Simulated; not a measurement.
# How HgTe converges under different mixers and occupations

We look at HgTe: an experimental structure (space group Fm-3m), with 2 atoms per cell. The computed pressure is over 10 GPa in size, so the cell is far from the computed equilibrium volume. Source: COD entry 1538296; the sample's temperature and pressure aren't taken into account, and it need not be the stable phase.

```yaml
crystal:
  lattice:
    - [0.00000, 2.92150, 2.92150]
    - [2.92150, 0.00000, 2.92150]
    - [2.92150, 2.92150, 0.00000]
  atoms:
    - { symbol: Te, position: [0.50000, 0.50000, 0.50000] }
    - { symbol: Hg, position: [0.00000, 0.00000, 0.00000] }
```

Site labels below count the atoms in this order, from 1.

All numbers below come from DFT, PBE, PAW, plane waves, scalar-relativistic.

```json
{
 "Plane-wave cutoff": "420 eV",
 "k-point mesh": "6×6×6 (Γ-centred)",
 "Occupations": "Fermi–Dirac smearing, 0.1 eV",
 "Spin": "off"
}
```

The starting density is a sum of atomic densities corrected by a trained network, so it is already close to self-consistency.

Launched as:
```sh
dft run input.yaml --threads 2 --pin off --max-ram 5120MiB --backend cpu --events-out ev --progress --plain --runs-dir out
```

Machine: 2 threads of Intel(R) Xeon(R) Gold 6455B (Sapphire Rapids), with other jobs on the host.

One run per row. The search for lower states is off throughout, and rows that name a mixer don't switch to direct minimisation unless they say so. “A, then B” is a new run with the settings A changed by B. Counts include iterations that the program adds to test a close or to solve more bands, and some failed runs stop two short of their limit.

| settings | iteration limit | outcome | wall time (s) | result against the default run |
| --- | --- | --- | --- | --- |
| default SCF settings | default | converged in 6 iterations | 0.47 | reference |
| Methfessel–Paxton smearing, width 0.15 eV | 80 | converged in 5 iterations | 0.48 | free energy shifted by +9.4 meV/atom, zero-width estimate shifted by +2.0 meV/atom |
| Anderson, β 0.02, history 8, no preconditioner | 80 | converged in 13 iterations | 0.58 | the same free energy |
| Broyden, β 1.5, history 8 | 80 | input refused | 0.02 | invalid value for `scf.mixing.beta`: must be finite and in (0, 1]; got 1.5 |
| Broyden, β 1.5, history 8, then β lowered to 0.375 | 80 | converged in 6 iterations | 0.48 | the same free energy |
| linear mixing, β 0.2, no preconditioner | 80 | converged in 19 iterations | 0.66 | the same free energy |
| Broyden, β 1.0, history 16, no preconditioner | 80 | converged in 6 iterations | 0.47 | the same free energy |
| fixed occupations | 80 | converged in 6 iterations | 0.57 | free energy shifted by +202 meV/atom, zero-width estimate shifted by +195 meV/atom, but the bands overlap, so whole fillings don't suit this cell, pressure 12.4 GPa against 10.4 |
| Anderson, β 0.2, history 8, no preconditioner | 80 | converged in 8 iterations | 0.5 | the same free energy |
| MSR1 mixing, preconditioner Kerker | 80 | converged in 6 iterations | 0.45 | the same free energy |
| direct minimisation | 150 | converged in 5 iterations | 0.92 | the same free energy |
| cold smearing, width 0.05 eV | 80 | converged in 6 iterations | 0.47 | free energy shifted by +10.2 meV/atom, zero-width estimate shifted by +2.7 meV/atom |

With the default settings (MSR1 mixing, preconditioner LDOS) the run converges, with no gap on the k-mesh. At the default threshold and band count the same state takes 5 iterations at best (“direct minimisation”) and 19 at worst (“linear mixing, β 0.2, no preconditioner”). 1 of 12 runs gave no result.
